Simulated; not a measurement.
## ThCo: constraining the magnetisation

We look at ThCo: an experimental structure (space group Cmcm), with 4 atoms per cell. Source: COD entry 2310287; it may be a high-temperature, high-pressure or metastable form.

```yaml
crystal:
  lattice:
    - [1.87000, -5.44000, 0.00000]
    - [1.87000, 5.44000, 0.00000]
    - [0.00000, 0.00000, 4.16000]
  atoms:
    - { symbol: Th, position: [0.86400, 0.13600, 0.25000] }
    - { symbol: Th, position: [0.13600, 0.86400, 0.75000] }
    - { symbol: Co, position: [0.58400, 0.41600, 0.25000] }
    - { symbol: Co, position: [0.41600, 0.58400, 0.75000] }
```

Numbers behind element symbols give the atom's place in this list.

Method: DFT, PBE, PAW, plane waves, scalar-relativistic (development build ahead of 0.2.0).

```json
{
  "Plane-wave cutoff": "420 eV",
  "k-point mesh": "8×8×7 (Γ-centred)",
  "Occupations": "Gaussian smearing, 0.1 eV",
  "Valence electrons": "58"
}
```

The total moment includes the space between the atomic spheres.

The total moment of the cell is held fixed (separate Fermi levels for the two spins), shared at the start among the Co atoms with one sign; no search for lower states follows. F is the free energy per cell, and F(lowest) that of the lowest run, the runs with a free moment included. A row is the solution that its start led to, not a proven minimum at that M. The run at M = 0 starts without moments and gives the spin-unpolarised solution; a state with cancelling moments wasn't tried, and may lie lower.

The run at M = 1.80 μB took 23 s on 2 threads of Arm Neoverse V2, on a shared host, peak memory 0.64 GiB.

```
fixed M (μB/cell)  F − F(lowest) (meV/cell)  moments of Th1 Th2 Co3 Co4 (μB)
             0.00                         0              0.00 0.00 0.00 0.00
             0.45                        21              0.03 0.03 0.13 0.13
             0.90                         ?                                ?
             1.35                       183              0.09 0.09 0.40 0.40
             1.80                         ?                                ?
             2.25                       500              0.14 0.14 0.70 0.70
             2.70                       703              0.16 0.16 0.86 0.86
             3.15                       932              0.19 0.19 1.01 1.01
             3.60                      1183              0.22 0.22 1.14 1.14
```

(1) Fill in the row for M = 0.90 μB.

(2) Fill in the row for M = 1.80 μB.

Answers

(1) 83 meV; moments Th1 0.06, Th2 0.06, Co3 0.26, Co4 0.26 μB.

(2) 323 meV; moments Th1 0.12, Th2 0.12, Co3 0.55, Co4 0.55 μB.

With the constraint released: “parallel moments scaled by 0.1, free total moment [Co3 0.30, Co4 0.30 μB]” ends at 0.00 μB, 0 meV; “parallel moments, free total moment [Co3 3.00, Co4 3.00 μB]” ends at 0.00 μB, 0 meV.
